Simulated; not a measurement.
**BiSI: properties at the relaxed cell**

An exercise on one series of results from a longer session: the logs are not shown, and one member is left open.

Computed with an electronic-structure code (DFT PBE+D3(BJ), scalar-relativistic, plane waves, PAW, unless a step's input says otherwise).

2 further runs of the same task are left out: 2 set aside as unsound or not needed.

## The structure to begin with

It takes space group Pnma (No. 62, orthorhombic). The conventional cell has a = 8.463 Å, b = 4.158 Å, c = 10.199 Å, α = 90.00°, β = 90.00°, γ = 90.00°. Around Bi (site symmetry m) lie 4 S at 2.62 to 3.73 Å and 4 I at 3.22 to 3.68 Å. S (site symmetry m) is surrounded by 3 Bi at 2.62 to 2.75 Å. I (site symmetry m) is surrounded by 4 Bi at 3.22 to 3.68 Å.

Coordinates:

```
CELL_PARAMETERS angstrom
8.46250 0.00000 0.00000
0.00000 4.15754 0.00000
0.00000 0.00000 10.19902
ATOMIC_POSITIONS crystal
Bi 0.13734 0.25000 0.87708
Bi 0.86266 0.75000 0.12292
Bi 0.63734 0.25000 0.62292
Bi 0.36266 0.75000 0.37708
S 0.83926 0.25000 0.94768
S 0.16074 0.75000 0.05232
S 0.33926 0.25000 0.55232
S 0.66074 0.75000 0.44768
I 0.50778 0.25000 0.16843
I 0.49222 0.75000 0.83157
I 0.00778 0.25000 0.33157
I 0.99222 0.75000 0.66843
```

It is the result of an earlier relaxation at this level (volume 29.90 Å³/atom; gap on the mesh: 1.74 eV).

Set-up of the first run:

Input file input.yaml:

```yaml
crystal:
  lattice:
    - [8.4625041119, 0.0, 0.0]
    - [0.0, 4.1575441791, 0.0]
    - [0.0, 0.0, 10.1990204834]
  atoms:
    - { symbol: Bi, position: [0.1373432901, 0.25, 0.877077945] }
    - { symbol: Bi, position: [0.8626567099, 0.75, 0.122922055] }
    - { symbol: Bi, position: [0.6373432901, 0.25, 0.622922055] }
    - { symbol: Bi, position: [0.3626567099, 0.75, 0.377077945] }
    - { symbol: S, position: [0.8392616877, 0.25, 0.9476827123] }
    - { symbol: S, position: [0.1607383123, 0.75, 0.0523172877] }
    - { symbol: S, position: [0.3392616877, 0.25, 0.5523172877] }
    - { symbol: S, position: [0.6607383123, 0.75, 0.4476827123] }
    - { symbol: I, position: [0.5077848887, 0.25, 0.1684319238] }
    - { symbol: I, position: [0.4922151113, 0.75, 0.8315680762] }
    - { symbol: I, position: [1.0077848887, 0.25, 0.3315680762] }
    - { symbol: I, position: [-0.0077848887, 0.75, 0.6684319238] }
basis:
  ecutwfc: 420
kpoints:
  mp_grid: { grid: [4, 8, 4] }
hamiltonian:
  xc: pbesol
scf:
  occupations: { method: gaussian, width: 0.02 }
output:
  forces: true
  stress: true
  eigenvalues: true
  write_density: true
  write_potential: true
  elf: true
  volumetric_format: npy
relax:
  adjacent_minimum: "off"
  f_tol: 0.005
  max_steps: 50
  cell: { stress_tol: 0.05 }
```

The run is started by

```sh
$ dft run input.yaml --threads 8 --pin off --max-ram 22528MiB --backend cpu --events-out ev --progress --plain --runs-dir out
```

Among the steps run: The cell under PBEsol; Relaxing with PBE; Relaxing with LDA.

One of the session's tables, all rows but one given; the rest of the session is left out.

It belongs to the step «One structure, several functionals». 

```
functional  a (Å)  b (Å)   c (Å)  volume (Å³/atom)  gap on the mesh (eV)
PBE+D3(BJ)  8.463  4.158  10.199             29.90                  1.74
    PBEsol  8.459  4.128  10.281             29.91                  1.73
       PBE      ?      ?       ?                 ?                     ?
       LDA  8.310  4.108  10.012             28.49                  1.61
```

Estimate the missing values for PBE.

**Answer.** a (Å): 8.881; b (Å): 4.200; c (Å): 11.181; volume (Å³/atom): 34.76; gap on the mesh (eV): 1.88. In the column «a (Å)» it is the highest.

Wall time of the runs with 12 atoms in the input, where recorded: LDA cell relaxation, 3.3 min; PBE cell relaxation, 3.4 min; PBEsol cell relaxation, 3.5 min. They ran on 8 threads of Intel Xeon at 2.5 GHz (Skylake/Cascade Lake). Each time covers all that its run computed. The hosts were shared with other jobs. The program was a development build.
